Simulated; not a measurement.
# TiFe (Pm-3m): reference runs

How does TiFe come out in PBE? The cell is run as given and disturbed.

All numbers are computed with an electronic-structure code; they aren't measurements. Logs are shortened: lines on timing, memory, paths and dates and some standing lists are left out, and cuts for length are marked.

### Step 1. Starting point

Symmetry: Pm-3m, No. 221, cubic system. Conventional cell: a = 2.976 Å, b = 2.976 Å, c = 2.976 Å, α = 90.00°, β = 90.00°, γ = 90.00°. Around Fe (site symmetry m-3m) lie 8 Ti at 2.58 Å. Around Ti (site symmetry m-3m) lie 8 Fe at 2.58 Å.

### Step 2. Single point, PBE, collinear spin, ferromagnetic start

input.yaml reads:

```yaml
crystal:
  lattice:
    - [2.976, 0.0, 0.0]
    - [0.0, 2.976, 0.0]
    - [0.0, 0.0, 2.976]
  atoms:
    - { symbol: Fe, position: [0.0, 0.0, 0.0], spin: 3.0 }
    - { symbol: Ti, position: [0.5, 0.5, 0.5], spin: 1.0 }
hamiltonian:
  xc: pbe
  pseudopotentials: { kind: paw }
magnetization:
  spin_polarized: true
kpoints:
  mp_grid: { grid: [9, 9, 9] }
scf:
  occupations: { method: fermi_dirac, width: 0.05 }
output:
  forces: true
  stress: true
  eigenvalues: true
```

Potentials or basis: built-in PAW.

The run is started by

```sh
$ dft run input.yaml --threads 2 --pin off --max-ram 5120MiB --backend cpu --events-out ev --progress --plain --runs-dir out
```

What it wrote:

```text
Warning: RAYON_NUM_THREADS=2 ignored (pool sized by the plan → 2); use --threads N
Engine: dft, aarch64-unknown-linux-gnu
Pseudopotentials: kind: paw
Pseudopotential: Fe, paw, valence charge 16, recommended cutoff 420 eV (normal), Fe.paw
Pseudopotential: Ti, paw, valence charge 12, recommended cutoff 420 eV (normal), Ti.paw
Functional definition: PBE
  parameter kappa = 0.804
  parameter beta = 0.06672455060314922
  exchange = pbe_x(kappa = kappa, mu = beta*pi^2/3)
  correlation = pbe_c(beta = beta)
Crystal: 2 atoms, lattice volume = 26.357 Å³
Basis set: ecut = 420 eV, 485 PW (Γ), exchange–correlation on 40×40×40 points (8 copies of the dense FFT grid, shifted against one another)
Bands: 20, of which v1, the nominal top of the filled ones, is band 14 counted from 1 (13 counted from 0)
Symmetry: 48 space group operations
Space group: Pm-3m (ITA 221), of the structure as read, at distance tolerance 3.0e-5 Å
Magnetic group: BNS 221.92 (UNI 1594), of the structure as read, at distance tolerance 3.0e-5 Å
k-points: 35 of 729
Non-local potential: Fe, projectors of the file, l = 0: 3, l = 1: 2, l = 2: 3, l = 3: 1
Non-local potential: Ti, projectors of the file, l = 0: 3, l = 1: 2, l = 2: 3, l = 3: 1
PAW form: soft (Blöchl's): semilocal exchange-correlation on the pseudo side does not see the compensation charge
PAW one-centre angular grid: Fe, 590 points (default); XC on 64 Gauss nodes
PAW one-centre angular grid: Ti, 590 points (default); XC on 64 Gauss nodes
Initial density: superposition of atomic densities (chi_scale 0.1, normalization cell)
Starting moments: Σ|m| = 4 μB on 2 of 2 sites
Initial wavefunctions: pseudopotential atomic-orbital guess
Functional: x = pbe(κ = 0.804, μ = 0.2195149727645171), c = pbe(β = 0.06672455060314922)
SCF iter   1: F=—  HF=-6982.386367 eV  |F-HF|=—  |Δ(HF+E_count)|=         —  Δρ=2.47e-1 (↑2.47e-1 ↓1.57e-1)  dr2=2.38e0  dr2_m=9.45e0  M=0.085 μB ∫|m|=0.576 μB  β_m=0.30  ethr=3.10e-3  ⟨swp⟩=3.8  Hψ=5283  notcnv=0
Mixer restart at iter 1: flushing history
preconditioner: auto → none  [metal: Δε(μ)=0.025 eV  Ē_g=5.331 eV  σ=0.050 eV  W_gap=0.12  n_scr=6 (ndim 8)  ℏωp=25.1 eV  f_vac=0.000  D(μ)=1.00/eV (n_scr^D=6)  sad-step TF]
SCF iter   2: F=—  HF=-6980.968570 eV  |F-HF|=—  |Δ(HF+E_count)|=    1.42e0  Δρ=1.58e-1 (↑1.58e-1 ↓1.40e-1)  dr2=7.65e-1  dr2_m=5.13e0  M=0.037 μB ∫|m|=0.457 μB  β_m=0.65  ethr=3.10e-3  ⟨swp⟩=2.4  Hψ=2754  notcnv=0  defer=31
SCF iter   3: F=—  HF=-6983.420124 eV  |F-HF|=—  |Δ(HF+E_count)|=    2.45e0  Δρ=1.67e-1 (↑1.67e-1 ↓1.32e-1)  dr2=2.04e1  dr2_m=8.64e-2  M=0.010 μB ∫|m|=0.215 μB  β_m=0.44  ethr=2.73e-3  ⟨swp⟩=3.7  Hψ=3454  notcnv=0  defer=30  recentre
SCF iter   4: F=—  HF=-6980.949835 eV  |F-HF|=—  |Δ(HF+E_count)|=    2.47e0  Δρ=7.97e-3 (↑6.61e-3 ↓7.97e-3)  dr2=2.71e-2  dr2_m=3.57e-3  M=-0.009 μB ∫|m|=0.203 μB  β_m=0.48  ethr=2.73e-3  ⟨swp⟩=3.8  Hψ=3883  notcnv=0  defer=28
SCF iter   5: F=—  HF=-6980.983957 eV  |F-HF|=—  |Δ(HF+E_count)|=   3.41e-2  Δρ=8.17e-3 (↑2.33e-3 ↓8.17e-3)  dr2=1.93e-2  dr2_m=3.24e-3  M=-0.006 μB ∫|m|=0.160 μB  β_m=0.74  ethr=9.67e-5  ⟨swp⟩=2.3  Hψ=2600  notcnv=0  defer=12
SCF iter   6: F=—  HF=-6981.001698 eV  |F-HF|=—  |Δ(HF+E_count)|=   1.77e-2  Δρ=1.79e-3 (↑1.79e-3 ↓1.69e-3)  dr2=8.16e-5  dr2_m=6.79e-4  M=-0.003 μB ∫|m|=0.070 μB  β_m=0.84  ethr=6.91e-5  ⟨swp⟩=2.4  Hψ=2239  notcnv=0  defer=12
SCF iter   7: F=—  HF=-6981.001850 eV  |F-HF|=—  |Δ(HF+E_count)|=   1.52e-4  Δρ=1.41e-3 (↑1.41e-3 ↓5.54e-4)  dr2=1.94e-4  dr2_m=2.23e-4  M=-0.002 μB ∫|m|=0.040 μB  β_m=0.92  ethr=2.91e-7  ⟨swp⟩=2.0  Hψ=2773  notcnv=0  defer=11
SCF iter   8: F=—  HF=-6981.001901 eV  |F-HF|=—  |Δ(HF+E_count)|=   5.11e-5  Δρ=5.73e-4 (↑5.73e-4 ↓3.17e-4)  dr2=1.70e-4  dr2_m=5.68e-6  M=-0.000 μB ∫|m|=0.007 μB  β_m=0.82  ethr=2.91e-7  ⟨swp⟩=2.2  Hψ=2088  notcnv=0  defer=11
SCF iter   9: F=—  HF=-6981.001909 eV  |F-HF|=—  |Δ(HF+E_count)|=   7.87e-6  Δρ=1.50e-4 (↑1.50e-4 ↓1.00e-4)  dr2=1.95e-5  dr2_m=1.95e-7  M=-0.000 μB ∫|m|=0.001 μB  β_m=0.84  ethr=2.91e-7  ⟨swp⟩=2.3  Hψ=1968  notcnv=0  defer=11
SCF iter  10: F=—  HF=-6981.001910 eV  |F-HF|=—  |Δ(HF+E_count)|=   1.05e-6  Δρ=3.36e-5 (↑3.36e-5 ↓2.35e-5)  dr2=7.40e-7  dr2_m=1.60e-8  M=-0.000 μB ∫|m|=0.000 μB  β_m=0.90  ethr=6.97e-8  ⟨swp⟩=1.9  Hψ=1641  notcnv=0  defer=11
SCF iter  11: F=—  HF=-6981.001910 eV  |F-HF|=—  |Δ(HF+E_count)|=   3.90e-7  Δρ=5.32e-6 (↑1.26e-6 ↓5.32e-6)  dr2=7.38e-9  dr2_m=1.61e-9  M=0.000 μB ∫|m|=0.000 μB  β_m=0.95  ethr=2.64e-9  ⟨swp⟩=2.0  Hψ=1792  notcnv=0  defer=11
SCF iter  12: F=—  HF=-6981.001910 eV  |F-HF|=—  |Δ(HF+E_count)|=   7.12e-9  Δρ=1.62e-6 (↑5.56e-7 ↓1.62e-6)  dr2=1.08e-9  dr2_m=7.29e-11  M=-0.000 μB ∫|m|=0.000 μB  β_m=0.79  ethr=2.63e-11  ⟨swp⟩=2.1  Hψ=2129  notcnv=0  defer=11
SCF iter  13: F=-6981.001910 eV  HF=-6981.001910 eV  |F-HF|=3.25e-9  |Δ(HF+E_count)|=  1.58e-10  Δρ=1.77e-6 (↑1.77e-6 ↓1.76e-6)  dr2=3.41e-9  dr2_m=8.71e-13  M=-0.000 μB ∫|m|=0.000 μB  ethr=3.87e-12  ⟨swp⟩=2.0  Hψ=3847  notcnv=0
SCF 1 converged in 13 iterations: F = -6981.001910 eV  dr2 = 3.41e-9
WARN: the starting moments were not kept: the SCF closed with an absolute magnetisation of 3.4e-6 μB, where they sum to 4 μB in size (2 sites). That is at most 0.1 of that sum. Measured as dr2_m measures the in/out step, that magnetisation stands 5.2e-12 eV from none, at or under the dr2_threshold of 1.0e-7 eV: it is no larger than a step whose dr2_m would equal this threshold. The system may hold no moment; this SCF shows only that its start led to no more than that. To try another start: raise the starting moments (crystal.atoms[].spin, magnetization.per_species, magnetization.initial_magnetization, or on a non-collinear deck that types none of these the spinor_matrix: blocks that start its atoms; where the total moment is fixed, keep their sum and leave initial_magnetization as it is; typed ones take the place of any that the run laid by itself, positive ones on a crystal's lanthanoids without a Hubbard term where scf.initial_density.shell_occupations: [] is typed) or, if the notice of its spin-set hold's release reads "site moments contracting" or "site moments show no strong build", lengthen the hold (scf.mixing.spin_hold: { on: { confirm: 4 } }). Each may lead to a state that holds a moment. A second SCF, from the converged charge density, with the starting moments and any scf.initial_density.shell_occupations laid on it anew, would have followed, and was not run: the deck does not ask for one (magnetization.retry_lost_moments is false, the default). To let it run, set magnetization.retry_lost_moments: true and run the deck again, where that key's refused combinations let it; where memory then withholds it, that run's warning says so.
SCF converged after 13 iterations
Magnetization: -0.0000 μB (14.0000 up, 14.0000 down)
Absolute magnetization: 0.0000 μB (∫|ρ↑−ρ↓|, with the PAW one-centre terms)
Spin contamination: 0.0000 ħ² per cell (⟨S²⟩ above its minimum at these occupations)
Per-site moments (μB) at R_I (Å): [(1.4036360557047715e-6, 1.0631327856857768), (-1.206579535791049e-6, 1.0631327856857768)]
Free energy (F): -6981.001910 eV
Harris-Foulkes:  -6981.001910 eV  (|F-HF|=3.25e-9)
Internal energy: -6980.996704 eV  (E = F + TS)
E sigma→0 (E₀):  -6980.999307 eV
Entropy (-TS):   -0.005206 eV (-2.603 meV/atom)
Fermi energy:    16.979287 eV
--- Per-component energies (eV) ---
  E_band       = -353.867230
  E_kinetic    = 628.396005
  E_local      = -2961.503018  (includes V_loc(G=0)·N_el)
  E_nonlocal   = 221.127050
  E_hartree    = 1251.017222
  E_xc         = -217.233486
  E_vxc        = -276.270883  (∫ρ·V_xc dr)
  E_paw        = -2412.091172  (= ΣΔE_a)
  E_vpaw       = -467.648916  (= ΣTr[D̂ρ^β])
  E_aug_tail   = 0.000892  (compensation charges beyond the density's cutoff)
  E_ewald      = -3490.710198
  E_smearing   = -0.005206  (= −TS)
  E_closure    = -0.000000  (closes the sum)
  Σ components = -6981.001910   (vs F -6981.001910, Δ=0.00e0)
--- Forces (eV/Å), atoms counted from 1 ---
  atom   1  Fe    -0.00000000     0.00000000     0.00000000
  atom   2  Ti     0.00000000    -0.00000000     0.00000000
  max |Σ_I F_I| component: 5.65e-30 eV/Å
--- Stress (GPa, compression-positive) ---
       -4.000378       0.000000       0.000000
        0.000000      -4.000378       0.000000
        0.000000       0.000000      -4.000378
  P = ⅓ Tr σ = -4.0004 GPa (-40.004 kbar)
--- Band table (eV; the first three rows and the last of 70) ---
  k-point 0 ↑: bands = ["-69.8228", "-39.8701", "-35.8796", "-35.8796", "-35.8796", "-15.9766", "-15.9766", "-15.9766", "9.6141", "13.4045", "13.4045", "16.0467", "16.0467", "16.0467", "18.2845", "18.2845", "20.1218", "20.1218", "20.1218", "26.4468"]
  k-point 1 ↑: bands = ["-69.8225", "-39.8672", "-35.8829", "-35.8791", "-35.8791", "-16.0144", "-15.9742", "-15.9742", "9.8629", "13.5230", "13.5256", "16.0289", "16.0289", "16.1002", "18.1366", "18.3380", "19.7789", "19.7789", "20.0540", "25.3828"]
  k-point 2 ↑: bands = ["-69.8216", "-39.8600", "-35.8915", "-35.8779", "-35.8779", "-16.1091", "-15.9683", "-15.9683", "10.5746", "13.8102", "13.8652", "15.9935", "15.9935", "16.2445", "17.7174", "18.4307", "19.0535", "19.0535", "19.8735", "23.4220"]
  k-point 34 ↓: bands = ["-69.8146", "-39.7779", "-35.9105", "-35.9104", "-35.9104", "-16.2080", "-16.2080", "-16.2077", "14.7184", "14.8899", "14.8899", "15.2043", "15.2134", "15.2134", "17.2056", "17.2056", "20.2946", "20.2946", "24.4883", "25.4936"]
```

Wall time 2.3 s (2 threads of Arm Neoverse V1, shared host); peak memory 0.34 GiB.

What came out:

- Free energy: -6981.0019 eV
- Pressure: -4.0 GPa
- Band gap on the k mesh: none (metal or under the smearing width)
- Net moment: 0.00 μB per cell
- Absolute moment: 0.00 μB per cell

Levels at points of the mesh, in eV from the Fermi level:
Spin up:
```tsv
k point	band 11	band 12	band 13	band 14	band 15	band 16	band 17	band 18
(0.00, 0.00, 0.00)	-3.57	-0.93	-0.93	-0.93	1.31	1.31	3.14	3.14
```
Spin down:
```csv
k point,band 11,band 12,band 13,band 14,band 15,band 16,band 17,band 18
"(0.00, 0.00, 0.00)",-3.57,-0.93,-0.93,-0.93,1.31,1.31,3.14,3.14
```

Caveat: the starting moments collapsed, and a magnetic state may lie lower; the starting moments weren't kept.

### Step 3. Single point, PBE, collinear spin, ferromagnetic start (atoms moved at random, drawn with an rms of 0.05 Å)

input.yaml: that of step 2 with these lines changed.

```diff
@@ -6,4 +6,4 @@
   atoms:
-    - { symbol: Fe, position: [0.0, 0.0, 0.0], spin: 3.0 }
-    - { symbol: Ti, position: [0.5, 0.5, 0.5], spin: 1.0 }
+    - { symbol: Fe, position: [0.002324, -0.008221, 0.008902], spin: 3.0 }
+    - { symbol: Ti, position: [0.49226, 0.502402, 0.504713], spin: 1.0 }
 hamiltonian:
@@ -21 +21,5 @@
   eigenvalues: true
+  write_density: true
+  write_potential: true
+  elf: true
+  volumetric_format: npy
```

Potentials or basis: built-in PAW.

The run is started by

```sh
$ dft run input.yaml --threads 2 --pin off --max-ram 5120MiB --backend cpu --events-out ev --progress --plain --runs-dir out
```

Run time: 37 s. Hardware: 2 threads of Arm Neoverse V1, shared host; peak memory 0.66 GiB.

It converged, with:

```yaml
Free_energy: -6980.9969 eV
Pressure: -3.9 GPa
Largest_force: 0.219 eV/Å
Band_gap_on_the_k_mesh: none (metal or under the smearing width)
Net_moment: 0.00 μB per cell
Absolute_moment: 0.00 μB per cell
```

Forces on the atoms (eV/Å):
```
Fe  -0.145  0.153 -0.060
Ti   0.145 -0.153  0.060
```

Levels at points of the mesh, in eV from the Fermi level:
Spin up:
| k point | band 12 | band 13 | band 14 | band 15 | band 16 | band 17 |
| --- | --- | --- | --- | --- | --- | --- |
| (0.00, 0.00, 0.00) | -0.94 | -0.94 | -0.93 | 1.29 | 1.30 | 3.13 |
Spin down:
```
           k point  band 11  band 12  band 13  band 14  band 15  band 16  band 17  band 18
(0.00, 0.00, 0.00)    -3.58    -0.94    -0.94    -0.93     1.29     1.30     3.13     3.13
```

Caveat: the starting moments collapsed, and a magnetic state may lie lower; the starting moments weren't kept.
